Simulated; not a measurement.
GePd, a database entry at a rescaled volume

```yaml
crystal:
  lattice:
    - [5.83204, 3.51113, 0.00000]
    - [5.83204, -3.51113, 0.00000]
    - [0.00000, 0.00000, 6.31317]
  atoms:
    - { symbol: Ge, position: [0.22000, 0.97000, 0.57500] }
    - { symbol: Ge, position: [0.72000, 0.47000, 0.57500] }
    - { symbol: Ge, position: [0.03000, 0.28000, 0.07500] }
    - { symbol: Ge, position: [0.53000, 0.78000, 0.07500] }
    - { symbol: Ge, position: [0.47000, 0.22000, 0.92500] }
    - { symbol: Ge, position: [0.97000, 0.72000, 0.92500] }
    - { symbol: Ge, position: [0.28000, 0.53000, 0.42500] }
    - { symbol: Ge, position: [0.78000, 0.03000, 0.42500] }
    - { symbol: Pd, position: [0.12750, 0.87750, 0.18800] }
    - { symbol: Pd, position: [0.62750, 0.37750, 0.18800] }
    - { symbol: Pd, position: [0.12250, 0.37250, 0.68800] }
    - { symbol: Pd, position: [0.62250, 0.87250, 0.68800] }
    - { symbol: Pd, position: [0.37750, 0.12750, 0.31200] }
    - { symbol: Pd, position: [0.87750, 0.62750, 0.31200] }
    - { symbol: Pd, position: [0.37250, 0.62250, 0.81200] }
    - { symbol: Pd, position: [0.87250, 0.12250, 0.81200] }
```

The numbers come from plane-wave PAW DFT: PBE, no spin polarisation, 420 eV, 6×6×5 Γ-centred k points, fermi-dirac occupations (width 0.1 eV). Nothing was relaxed.

(1) Metal or insulator?

(2) What do density and ELF say about some of the short contacts?

(3) Give the Bader charges.

(4) What is the formation energy?

(5) Where is the largest force?

(6) Is the cell too large or too small?

Origin: a database entry at a rescaled volume.

Answers

(1) It is a metal, with about 4.9 states/eV a cell as the mean within 0.25 eV of the Fermi level, mostly Ge p (49 %), Pd d (33 %) and Ge s (14 %).

(2) Ge–Pd at 2.48 Å: least valence density 0.45 e/Å³ and ELF 0.38 there. Both are smooth PAW fields, read partly inside the augmentation spheres.

(3) Bader charges in e: Ge +0.37, Pd -0.37. In the mean Ge gives up most and Pd takes most.

(4) -0.45 eV an atom against the elements' usual phases (free molecules for gases, crystals otherwise, with no correction for O₂ or N₂), so it is bound against them; other compounds may still compete. Relaxing would lower it.

(5) The largest is on Ge2 (and as large on other atoms): 0.34 eV/Å, components (-0.32, 0.00, 0.09). It makes 154° with the line to a nearest neighbour, Pd14 at 2.48 Å, pointing away from it.

(6) The pressure is 3.8 GPa (compression positive), so with the atoms held at these fractions the cell would first expand.

Time and hardware: the run behind this (16 atoms in its input) needed 2.2 min of wall time on one thread (processor not recorded). The program was a development build.
